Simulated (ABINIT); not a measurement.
Runs of ABINIT 10.8.3 (patched build) on HgS. It takes space group Fm-3m (No. 225, cubic). The conventional cell has a = 5.582 Å, b = 5.582 Å, c = 5.582 Å, α = 90.00°, β = 90.00°, γ = 90.00°. Around Hg (site symmetry m-3m) lie 6 S at 2.79 Å. Around S (site symmetry m-3m) lie 6 Hg at 2.79 Å. Measurements of this composition are mostly on another form, of space group No. 152.

```csv
share of exact exchange,gap on the mesh (eV),pressure (GPa)
0.35,1.45,-3.2
0.5,2.49,-4.7
0.05,none,1.3
0.15,none,0.1
0.25,(a),(b)
```

Alike in all rows: task single point; level PBE0; potentials or basis SPMS NC PBE v1.0; no spin polarisation; cell as given; k mesh 3 × 3 × 3; cutoff (eV) 599; smearing fermi-dirac 0.05 eV; the mesh is coarse, so values aren't converged.

Question: Fill in the values left out.

Answer: (a) 0.78; (b) -2.1.

Caveats: all runs use coarse meshes; exact exchange is summed on a coarse mesh, which widens gaps by tenths of an eV; the potentials were made for another functional, which shifts forces and pressure; spin-orbit coupling is left out, which moves the levels of the heavy elements (some runs); an odd mesh through Γ misses points on the zone boundary, where band edges often lie (some runs).

A k mesh can miss the band edges, and the runs leave out spin-orbit coupling on Hg.

A gap of «none» marks a metal or a gap under the smearing width.

Run times: 5 timed runs behind this (PBE0 single point; inputs of 2 atoms) took 57 s to 3.7 min of wall time each (median 1.8 min), on 4 MPI ranks of Arm Neoverse V2. Launch command: `mpirun --bind-to none -np 4 abinit run.abi > log 2>&1`. The hosts were shared with other jobs, which can slow a run.
